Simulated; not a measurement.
Runs of the program on TiCo3. It takes space group Pm-3m (No. 221, cubic). The conventional cell has a = 3.571 Å, b = 3.571 Å, c = 3.571 Å, α = 90.00°, β = 90.00°, γ = 90.00°. Co (site symmetry 4/mmm) has 8 Co at 2.53 Å and 4 Ti at 2.53 Å as nearest neighbours. Ti (site symmetry m-3m) has 12 Co at 2.53 Å as nearest neighbours.

```csv
spin,fixed moment (μB),k mesh,gap on the mesh (eV),pressure (GPa),moment (μB)
"collinear, ferromagnetic start",-,8 × 8 × 8,none,5.7,2.56
"collinear, random start",-,8 × 8 × 8,none,5.7,2.56
off,-,8 × 8 × 8,none,(a),-
"collinear, ferrimagnetic start",-,8 × 8 × 8,none,5.7,2.56
"collinear, ferromagnetic start",1.8,6 × 6 × 6,-,3.4,1.80
```

Alike in all rows: task single point; level PBE; potentials or basis built-in PAW; cell as given; cutoff (eV) 420; smearing fermi-dirac 0.05 eV.

**Question.** Fill in the values left out.

**Answer.** (a) 0.8.

Caveats: the starting moments weren't kept (some runs); the total moment is fixed, so each spin has its own Fermi level (some runs); the thresholds are loose for stress (some runs).

A gap of «none» marks a metal or a gap under the smearing width.

Timing: 5 timed runs behind this (PBE single point; inputs of 4 atoms) took 1.6 s to 1.9 min of wall time each (median 6.4 s), on 2 threads of Arm Neoverse V2. The hosts were shared, so the times are rough. The program was a development build.
